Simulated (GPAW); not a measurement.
# SnS (F-43m) in GPAW: a series of runs

One crystal, SnS, is run at these levels: PBEsol, LDA; tasks: single point.

All numbers are computed with GPAW 26.7.0; they aren't measurements. Logs are shortened: lines on timing, memory, paths and dates and some standing lists are left out, and cuts for length are marked. The log counts tension as positive stress, the text compression.

## (1) Starting point

Symmetry: F-43m, No. 216, cubic system. The conventional cell has a = 6.530 Å, b = 6.530 Å, c = 6.530 Å, α = 90.00°, β = 90.00°, γ = 90.00°. Around Sn (site symmetry -43m) lie 4 S at 2.83 Å. S (site symmetry -43m) is surrounded by 4 Sn at 2.83 Å.

Measurements of this composition are mostly on another form, of space group No. 62.

## (2) Single point, PBEsol

File run.py:

```python
import spglib
from ase import Atoms
from ase.dft.bandgap import bandgap
from ase.io import read, write
from ase.units import GPa
from gpaw import GPAW, PW, setup_paths

setup_paths.insert(0, '.')

atoms = read('SnS.cif')
cell, positions, numbers = spglib.find_primitive(
    (atoms.cell[:], atoms.get_scaled_positions(), atoms.numbers), symprec=1e-4)
atoms = Atoms(numbers, cell=cell, scaled_positions=positions, pbc=True)

calc = GPAW(mode=PW(500),
            xc='PBEsol',
            kpts={'size': (6, 6, 6), 'gamma': True},
            occupations={'name': 'fermi-dirac', 'width': 0.05},
            nbands=19,
            maxiter=120,
            txt='gpaw.txt')
atoms.calc = calc
energy = atoms.get_potential_energy()
forces = atoms.get_forces()
stress = atoms.get_stress()
calc.write('gs.gpw')
write('result.traj', atoms)
print(f'Energy: {energy:.6f} eV')
print('Forces (eV/A):')
print(forces.round(4))
print('Stress (GPa):', (stress / GPa).round(3))
print('Fermi level:', round(calc.get_fermi_level(), 4), 'eV')
print(f'Gap: {bandgap(calc)[0]:.4f} eV, direct: {bandgap(calc, direct=True)[0]:.4f} eV')
```

File SnS.cif:

```cif
data_SnS
_cell_length_a 6.53028400
_cell_length_b 6.53028400
_cell_length_c 6.53028400
_cell_angle_alpha 90.00000000
_cell_angle_beta 90.00000000
_cell_angle_gamma 90.00000000
_space_group_name_H-M_alt 'F-43m'
_space_group_name_Hall 'F -4 2 3'
_space_group_IT_number 216
loop_
_space_group_symop_operation_xyz
'x,y,z'
'y,-x,-z'
'-x,-y,z'
'-y,x,-z'
'x,-y,-z'
'y,x,z'
'-x,y,-z'
'-y,-x,z'
'z,x,y'
'-z,y,-x'
'z,-x,-y'
'-z,-y,x'
'-z,x,-y'
'z,y,x'
'-z,-x,y'
'z,-y,-x'
'y,z,x'
'-x,-z,y'
'-y,z,-x'
'x,-z,-y'
'-y,-z,x'
'x,z,y'
'y,-z,-x'
'-x,z,-y'
'x,y+1/2,z+1/2'
'y,-x+1/2,-z+1/2'
'-x,-y+1/2,z+1/2'
'-y,x+1/2,-z+1/2'
'x,-y+1/2,-z+1/2'
'y,x+1/2,z+1/2'
'-x,y+1/2,-z+1/2'
'-y,-x+1/2,z+1/2'
'z,x+1/2,y+1/2'
'-z,y+1/2,-x+1/2'
'z,-x+1/2,-y+1/2'
'-z,-y+1/2,x+1/2'
'-z,x+1/2,-y+1/2'
'z,y+1/2,x+1/2'
'-z,-x+1/2,y+1/2'
'z,-y+1/2,-x+1/2'
'y,z+1/2,x+1/2'
'-x,-z+1/2,y+1/2'
'-y,z+1/2,-x+1/2'
'x,-z+1/2,-y+1/2'
'-y,-z+1/2,x+1/2'
'x,z+1/2,y+1/2'
'y,-z+1/2,-x+1/2'
'-x,z+1/2,-y+1/2'
'x+1/2,y,z+1/2'
'y+1/2,-x,-z+1/2'
'-x+1/2,-y,z+1/2'
'-y+1/2,x,-z+1/2'
'x+1/2,-y,-z+1/2'
'y+1/2,x,z+1/2'
'-x+1/2,y,-z+1/2'
'-y+1/2,-x,z+1/2'
'z+1/2,x,y+1/2'
'-z+1/2,y,-x+1/2'
'z+1/2,-x,-y+1/2'
'-z+1/2,-y,x+1/2'
'-z+1/2,x,-y+1/2'
'z+1/2,y,x+1/2'
'-z+1/2,-x,y+1/2'
'z+1/2,-y,-x+1/2'
'y+1/2,z,x+1/2'
'-x+1/2,-z,y+1/2'
'-y+1/2,z,-x+1/2'
'x+1/2,-z,-y+1/2'
'-y+1/2,-z,x+1/2'
'x+1/2,z,y+1/2'
'y+1/2,-z,-x+1/2'
'-x+1/2,z,-y+1/2'
'x+1/2,y+1/2,z'
'y+1/2,-x+1/2,-z'
'-x+1/2,-y+1/2,z'
'-y+1/2,x+1/2,-z'
'x+1/2,-y+1/2,-z'
'y+1/2,x+1/2,z'
'-x+1/2,y+1/2,-z'
'-y+1/2,-x+1/2,z'
'z+1/2,x+1/2,y'
'-z+1/2,y+1/2,-x'
'z+1/2,-x+1/2,-y'
'-z+1/2,-y+1/2,x'
'-z+1/2,x+1/2,-y'
'z+1/2,y+1/2,x'
'-z+1/2,-x+1/2,y'
'z+1/2,-y+1/2,-x'
'y+1/2,z+1/2,x'
'-x+1/2,-z+1/2,y'
'-y+1/2,z+1/2,-x'
'x+1/2,-z+1/2,-y'
'-y+1/2,-z+1/2,x'
'x+1/2,z+1/2,y'
'y+1/2,-z+1/2,-x'
'-x+1/2,z+1/2,-y'
loop_
_atom_site_label
_atom_site_type_symbol
_atom_site_symmetry_multiplicity
_atom_site_Wyckoff_symbol
_atom_site_fract_x
_atom_site_fract_y
_atom_site_fract_z
_atom_site_occupancy
Sn1 Sn 4 a 0.0000000000 0.0000000000 0.0000000000 1
S1 S 4 d 0.2500000000 0.2500000000 0.7500000000 1
```

Potentials or basis: PAW data sets generated in the run's folder for this functional, pw.

Run with:

```
$ gpaw-setup -f PBEsol S Sn
$ OMP_NUM_THREADS=1 python run.py
```

gpaw.txt:

```text
__  _  _
 | _ |_)|_||  |
 |__||  | ||/\| - 26.7.0

Input parameters:
  mode=PW(ecut=500.0),
  kpts=MonkhorstPack(size=(6, 6, 6), gamma=True),
  maxiter=120,
  nbands=19,
  occupations=Occupations(name='fermi-dirac', width=0.05),
  xc=XC(name='PBEsol')

Diagonalizing LCAO Hamiltonian
Converting LCAO to pw mode

                      S

       Sn

Atoms  # Å, Bohr magnetons
|   | symbol |        x |        y |        z |    initial magnetic moments |
|---|--------|----------|----------|----------|-----------------------------|
| 0 |     Sn | 0.000000 | 0.000000 | 0.000000 | ( 0.0000,  0.0000,  0.0000) |
| 1 |      S | 4.897713 | 4.897713 | 4.897713 | ( 0.0000,  0.0000,  0.0000) |

Unit cell  # Å
| periodic |        x |        y |        z |  lengths |    angles |
|----------|----------|----------|----------|----------|-----------|
|      yes | 0.000000 | 3.265142 | 3.265142 | 4.617608 | 60.000000 |
|      yes | 3.265142 | 0.000000 | 3.265142 | 4.617608 | 60.000000 |
|      yes | 3.265142 | 3.265142 | 0.000000 | 4.617608 | 60.000000 |

Number of symmetries: 24
Symmetry operations  # r_c * U_cc + t_c -> r_c
|    | kind |            matrix            |
|----|------|------------------------------|
|  0 |  E   |  1, 0, 0,  0, 1, 0,  0, 0, 1 |
|  1 |  σ   |  1, 0, 0,  0, 0, 1,  0, 1, 0 |
|  2 |  σ   |  1, 0,-1,  0, 1,-1,  0, 0,-1 |
|  3 |  C3  |  1, 0,-1,  0, 0,-1,  0, 1,-1 |
|  4 |  C3  |  1,-1, 0,  0,-1, 1,  0,-1, 0 |
|  5 |  σ   |  1,-1, 0,  0,-1, 0,  0,-1, 1 |
|  6 |  σ   |  0, 1, 0,  1, 0, 0,  0, 0, 1 |
|  7 |  C3  |  0, 1, 0,  0, 0, 1,  1, 0, 0 |
|  8 |  C2  |  0, 1,-1,  1, 0,-1,  0, 0,-1 |
|  9 |  S4  |  0, 1,-1,  0, 0,-1,  1, 0,-1 |
| 10 |  C3  |  0, 0, 1,  1, 0, 0,  0, 1, 0 |
| 11 |  σ   |  0, 0, 1,  0, 1, 0,  1, 0, 0 |
| 12 |  S4  |  0, 0,-1,  1, 0,-1,  0, 1,-1 |
| 13 |  C3  |  0, 0,-1,  0, 1,-1,  1, 0,-1 |
| 14 |  S4  |  0,-1, 1,  1,-1, 0,  0,-1, 0 |
| 15 |  C2  |  0,-1, 1,  0,-1, 0,  1,-1, 0 |
| 16 |  C3  |  0,-1, 0,  1,-1, 0,  0,-1, 1 |
| 17 |  S4  |  0,-1, 0,  0,-1, 1,  1,-1, 0 |
| 18 |  S4  | -1, 1, 0, -1, 0, 1, -1, 0, 0 |
| 19 |  C3  | -1, 1, 0, -1, 0, 0, -1, 0, 1 |
| 20 |  C3  | -1, 0, 1, -1, 1, 0, -1, 0, 0 |
| 21 |  S4  | -1, 0, 1, -1, 0, 0, -1, 1, 0 |
| 22 |  σ   | -1, 0, 0, -1, 1, 0, -1, 0, 1 |
| 23 |  C2  | -1, 0, 0, -1, 0, 1, -1, 1, 0 |

BZ-sampling:
  Number of BZ points: 216
  Number of IBZ points: 16

  Monkhorst-Pack size: [6, 6, 6]
  Monkhorst-Pack shift: [0.08333333333333333, 0.08333333333333333, 0.08333333333333333]

K-points  # in reciprocal-cell coordinates
|     |                                coordinates |     weight |
|-----|--------------------------------------------|------------|
|   0 | (  0.00000000,   0.00000000,   0.00000000) | 0.00462963 |
|   1 | (  0.16666667,   0.16666667,   0.00000000) | 0.02777778 |
|   2 | (  0.16666667,   0.16666667,   0.16666667) | 0.03703704 |
|   3 | (  0.33333333,   0.16666667,   0.16666667) | 0.05555556 |
|   4 | (  0.33333333,   0.33333333,  -0.33333333) | 0.05555556 |
|   5 | (  0.33333333,   0.33333333,   0.00000000) | 0.02777778 |
|   6 | (  0.33333333,   0.33333333,   0.16666667) | 0.11111111 |
|   7 | (  0.33333333,   0.33333333,   0.33333333) | 0.03703704 |
|   8 | (  0.50000000,   0.33333333,  -0.33333333) | 0.11111111 |
|   9 | (  0.50000000,   0.33333333,  -0.16666667) | 0.05555556 |
| ... |                                            |            |
|  15 | (  0.50000000,   0.50000000,   0.50000000) | 0.01851852 |

Plane wave coefficients: 1807
Cutoff: 500.0 eV

Spin-components: 1 (collinear spins)
Bands:           19
Projectors:      11
Spin-degeneracy: 2
Datatype:        complex128

Parallelization:
  kpt:    1
  domain: 1
  band:   1

Density:
  Valence electrons: 20.0
  Components: 1
  Grid points: [24 24 24]
  Charge: 0.0  # |e|

Potential:
  Grid points: [24 24 24]

species:
  Sn:
    name:    Tin
    Z:       50.0
    valence: 14
    core:    36
    charge:  0.0  # [|e|]
    compensation charges:
      type: gauss
      rc: 0.38  # [Å]
      lmax: 2
    cutoffs:
      filter: 2.23  # [Å]
      core: 2.35  # [Å]
    projectors
    | kind |    occ | energy [eV] | rcut [Å] |
    |------|--------|-------------|----------|
    |   5s |  2.000 |     -10.584 |    1.201 |
    |   5p |  2.000 |      -3.711 |    1.270 |
    |   4d | 10.000 |     -25.798 |    1.185 |
    |    s |        |      16.628 |    1.201 |
    |    p |        |      23.501 |    1.270 |
    |    d |        |       1.413 |    1.185 |

    Using partial waves for Sn as LCAO basis

  S:
    name:    Sulfur
    Z:       16.0
    valence: 6
    core:    10
    charge:  0.0  # [|e|]
    compensation charges:
      type: gauss
      rc: 0.24  # [Å]
      lmax: 2
    cutoffs:
      filter: 1.77  # [Å]
      core: 1.66  # [Å]
    projectors
    | kind |    occ | energy [eV] | rcut [Å] |
    |------|--------|-------------|----------|
    |   3s |  2.000 |     -17.192 |    0.974 |
    |   3p |  4.000 |      -6.978 |    0.979 |
    |    s |        |      10.020 |    0.974 |
    |    p |        |      20.234 |    0.979 |
    |    d |        |       0.000 |    0.900 |

    Using partial waves for S as LCAO basis

Reference energy: -178776.102675  # eV

eigensolver:
  PPCG
  Converge bands: occupied
  niter=2

density mixing:
  MSR1-Mixer
  Pratt-step length: 0.05
  Maximum mixing coefficient: 0.75
  Old densities: 10
  SVD Regularization: 0.005
  Good broyden scale: 1.0
  Trust region scale: 1.0
  Backstep threshold: 4.0
  History deletion threshold: 6.0
  Fourier metric: weight=20.0, sigma=0.015

occupation numbers:
  Fermi-Dirac:
    width: 0.0500  # eV

poisson solver:
  ecut: 4000.0  # eV

xc functional:
  name: PBEsol with 2 nearest neighbor stencil

convergence criteria:
- Maximum [total energy] change in last 3 cyles: 0.0005 eV / valence electron
- Maximum integral of absolute [dens]ity change: 0.0001 electrons / valence electron
- Maximum integral of absolute [eigenst]ate change: 4e-08 eV^2 / valence electron
maximum number of iterations: 120

SCF iterations
|iter     | |      energy | eigst |  dens |
|---------|-|-------------|-------|-------|
|iter:   1| |   -9.466483 | -0.26 |       |
|iter:   2| |   -9.345525 | -2.07 | -1.15 |
|iter:   3| |   -9.001763 | -1.86 | -1.20 |
|iter:   4| |   -8.999849 | -3.76 | -1.81 |
|iter:   5| |   -8.999499c| -4.12 | -2.12 |
|iter:   6| |   -8.999534c| -5.76 | -3.13 |
|iter:   7| |   -8.999546c| -6.69 | -3.52 |
|iter:   8| |   -8.999548c| -7.81c| -4.46c|

Converged in 8 steps
Energy contributions relative to reference atoms: (reference = -178776.102675)

Energy contributions:
  Kinetic:           7.637710
  Coulomb:          -9.387661
  Zero:              0.070081
  External:          0.000000
  Xc:               -7.318804
  Entropy:          -0.001747
  Spinorbit:         0.000000
  ----------------------------
  Free energy:      -9.000421
  Extrapolated:     -8.999548

dipole moment: (-20.195052, -20.195052, -20.195052)  # |e|*Ang

Fermi level: 3.108
Eigenvalues  # (at kpt = [0.000, 0.000, 0.000])
| band index |      eig [eV] | occ [0-2] |
|------------|---------------|-----------|
|          0 |       -18.474 |     2.000 |
|        ... |               |           |
|          2 |       -18.474 |     2.000 |
|          3 |       -18.458 |     2.000 |
|          4 |       -18.458 |     2.000 |
|          5 |        -9.874 |     2.000 |
|          6 |        -1.921 |     2.000 |
|          7 |         0.714 |     2.000 |
[... 9 lines left out ...]
|         17 |        12.110 |     0.000 |
|         18 |        12.110 |     0.000 |

Gap: 0.230 eV
Transition (v -> c):
  (s=0, k=9, n=9, [0.50, 0.33, -0.17]) -> (s=0, k=12, n=10, [0.50, 0.50, 0.00])
Direct/indirect transitions are different
Direct gap: 0.669 eV
Transition at: (s=0, k=12, n=9, [0.50, 0.50, 0.00])

Forces  # eV/Ang
|       x |       y |        z |
|---------|---------|----------|
| 0.00000 | 0.00000 | -0.00000 |  # Sn   0
| 0.00000 | 0.00000 |  0.00000 |  # S    1

Stress tensor  # eV/Ang^3
|         x |         y |         z |
|-----------|-----------|-----------|
|  0.013399 | -0.000000 |  0.000000 |
| -0.000000 |  0.013399 | -0.000000 |
|  0.000000 | -0.000000 |  0.013399 |

# Writing to gs.gpw (mode='')
```

Wall time 10 s (1 thread of AMD EPYC 7B13 (Zen 3), shared host); peak memory 0.15 GiB.

What came out:

| Property | Result |
| --- | --- |
| Free energy | -9.0004 eV |
| Pressure | -2.1 GPa |
| Band gap on the k mesh | 0.23 eV, indirect (least direct gap 0.67 eV) |

Caveat: the cutoff is short for stress and forces, so pressures can be off by a GPa or more; spin-orbit coupling is left out, which moves the levels of the heavy elements. A k mesh can miss the band edges.

## (3) Single point, LDA

File run.py:

```python
from ase import Atoms
from ase.dft.bandgap import bandgap
from ase.io import write
from ase.units import GPa
from gpaw import GPAW, PW

atoms = Atoms(['Sn', 'S'],
              cell=[[0.0, 3.265142, 3.265142],
                    [3.265142, 0.0, 3.265142],
                    [3.265142, 3.265142, 0.0]],
              scaled_positions=[[0.0, 0.0, 0.0],
                                [0.25, 0.25, 0.25]],
              pbc=True)

calc = GPAW(mode=PW(450),
            xc='LDA',
            kpts={'size': (6, 6, 6), 'gamma': True},
            occupations={'name': 'fermi-dirac', 'width': 0.05},
            nbands=19,
            maxiter=120,
            txt='gpaw.txt')
atoms.calc = calc
energy = atoms.get_potential_energy()
forces = atoms.get_forces()
stress = atoms.get_stress()
calc.write('gs.gpw')
write('result.traj', atoms)
print(f'Energy: {energy:.6f} eV')
print('Forces (eV/A):')
print(forces.round(4))
print('Stress (GPa):', (stress / GPa).round(3))
print('Fermi level:', round(calc.get_fermi_level(), 4), 'eV')
print(f'Gap: {bandgap(calc)[0]:.4f} eV, direct: {bandgap(calc, direct=True)[0]:.4f} eV')
```

Potentials or basis: the program's PAW data sets (release 1.2.1) made for this functional, pw.

Run with:

```
$ OMP_NUM_THREADS=1 python run.py
```

Wall time 7.8 s (1 thread of INTEL XEON PLATINUM 8581C at 2.10GHz (Emerald Rapids), shared host); peak memory 0.15 GiB.

It converged, with:

* Free energy: -9.4365 eV
* Pressure: -3.8 GPa
* Band gap on the k mesh: 0.20 eV, indirect (least direct gap 0.64 eV)

Levels at points of the mesh, in eV from the valence-band top:
```tsv
k point	band 7	band 8	band 9	band 10	band 11	band 12	band 13	band 14
(0.00, 0.00, 0.00)	-4.94	-2.19	-2.19	-2.19	1.88	1.88	1.88	5.31
(0.50, 0.50, 0.00)	-7.24	-3.36	-3.36	-0.44	0.20	4.54	4.54	5.52
(0.50, 0.50, 0.50)	-6.97	-2.67	-2.67	-1.95	2.58	2.58	3.24	6.79
```

Caveat: the cutoff is short for stress and forces, so pressures can be off by a GPa or more; spin-orbit coupling is left out, which moves the levels of the heavy elements. A k mesh can miss the band edges.
